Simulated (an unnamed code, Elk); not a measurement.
# BeTe: strain and displacement

```yaml
crystal:
  lattice:
    - [0.00000, 2.77000, 2.77000]
    - [2.77000, 0.00000, 2.77000]
    - [2.77000, 2.77000, 0.00000]
  atoms:
    - { symbol: Be, position: [0.00000, 0.00000, 0.00000] }
    - { symbol: Te, position: [0.75000, 0.75000, 0.75000] }
```

Atom numbers follow the list: Be1, Te2.

The conventional cell has a = 5.540 Å, b = 5.540 Å, c = 5.540 Å, α = 90.00°, β = 90.00°, γ = 90.00°. Be (atom 1) has 4 Te at 2.40 Å as nearest neighbours. Around Te (atom 2) lie 4 Be at 2.40 Å.

The cell is COD entry 9008838, as deposited and not checked against the literature; nothing was relaxed. It differs from other determinations.

Spin–orbit coupling is left out, though it moves levels of the heavy atoms by tenths of an eV or more.

Level of theory: DFT, PBE, all-electron APW+lo, Dirac cores, scalar-relativistic bands in Elk 11.2.3 with local patches.

Numerical set-up: a Γ-centred 9×9×9 k mesh, Fermi–Dirac smearing of 0.0272 eV, R·Kmax = 8 on the mean sphere radius, lmax = 10, no spin polarisation; the unnamed code's LAPW agrees with Elk's plain run of this crystal within 0.15 eV in the gap (where the two part, Elk's levels and gaps are left out).

x, y and z are the Cartesian axes of the cell as listed; fractional coordinates follow a strain, and an engineering shear is twice the off-diagonal strain component.

Vzz stands for the principal value of largest size of the field-gradient tensor, whatever its axis.

Spin–orbit coupling is left out, which moves gradients at and beside heavy atoms by some per cent and at worst by a factor of two.

(1) One change gave: Vzz in 10²¹ V/m²: Be1 0 → 0.04 (η = 0.00), Te2 0 → -2.47 (η = 0.00); gap on the k mesh 1.90 → 1.53 eV. Which change was it?
A. z strained by -3 % at fixed volume
B. x and y strained by +4 %, z held
C. atom 1 (Be) moved by (0.0400, 0.0000, 0.0000) Å

Answers

(1) A. For x and y strained by +4 %, z held: Vzz in 10²¹ V/m²: Be1 0 → 0.04 (η = 0.00), Te2 0 → -2.15 (η = 0.00); gap on the k mesh 1.90 → 1.79 eV. For atom 1 (Be) moved by (0.0400, 0.0000, 0.0000) Å: Vzz in 10²¹ V/m²: Be1 0 → -0.05 (η = 0.93), Te2 0 → -0.05 (η = 0.19); gap on the k mesh 1.90 → 1.77 eV.

Wall-clock times with 2 atoms in the input: unnamed code, 20 s, on one thread of Arm Neoverse V2 (where recorded). The unnamed code was a development build.
